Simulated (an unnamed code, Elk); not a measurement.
Core levels against volume in TiO₂

```xyz
6
Lattice="-1.8925 1.8925 4.7570 1.8925 -1.8925 4.7570 1.8925 1.8925 -4.7570" Properties=species:S:1:pos:R:3 pbc="T T T"
Ti    0.0000    0.0000    0.0000
Ti    0.0000    1.8925    2.3785
O     0.0000    0.0000    1.9656
O     0.0000    1.8925    4.3441
O     0.0000    1.8925    0.4129
O     0.0000    0.0000    7.5484
```

Atom numbers follow the list: Ti1, Ti2, O3, O4, O5, O6.

The conventional cell has a = 3.785 Å, b = 3.785 Å, c = 9.514 Å, α = 90.00°, β = 90.00°, γ = 90.00°. Ti (atom 1) has 6 O at 1.94 to 1.97 Å as nearest neighbours. O (atom 3) has 3 Ti at 1.94 to 1.97 Å as nearest neighbours.

The geometry is COD entry 9009086, unchecked; take it as a test cell.

Method: DFT, PBE, all-electron APW+lo, Dirac cores, scalar-relativistic bands in Elk 11.2.3 with local patches.

Settings: a Γ-centred 10×10×10 k mesh, Fermi–Dirac smearing of 0.0816 eV, R·Kmax = 7.5 on the mean sphere radius, lmax = 10, no spin polarisation; the unnamed code's LAPW agrees with Elk's plain run of this crystal within 0.15 eV in the gap (where the two part, Elk's levels and gaps are left out).

The cell is scaled evenly. Fractional coordinates are held (clamped ions).

Sphere radii are held at Ti 1.91, O 1.43 bohr; cores are solved by the Dirac equation on point nuclei.

Only quantities that a quadratic follows smoothly over the whole series are listed; rougher ones are left out.

```tsv
ln(V/Vcell)	Ti 2p3/2 below the valence top (eV)	O 1s below the valence top (eV)
-0.0619	435.940	503.845
-0.0408	436.086	503.881
-0.0202	436.226	503.917
-0.0101	436.293	503.933
0.0000	436.359	503.950
0.0198	436.487	503.983
0.0392	436.610	504.016
0.0583	436.727	504.048
```

Q: Fit the series: how does the valence top move against each core level?

A: Least-squares fits y = p0 + p1 x + p2 x² to the rows give Ti 2p3/2 below the valence top (eV): p1 = 6.54, p2 = -3.9; O 1s below the valence top (eV): p1 = 1.69, p2 = -0.19. Were the core levels fixed on an absolute scale, p1 would be the deformation potential of the valence top; they shift too, and differently on each atom.

Q: One run, at ln(V/Vcell) = 0.0100, is withheld. Predict its row.

A: The fits give 436.424, 503.967; the run gave 436.424, 503.967.

Wall time of the runs with 6 atoms in the input: unnamed code, 3.2 min on 2 threads of Arm Neoverse V2. The times give a sense of scale. The hosts were shared, so the times are rough. The unnamed code was a development build.
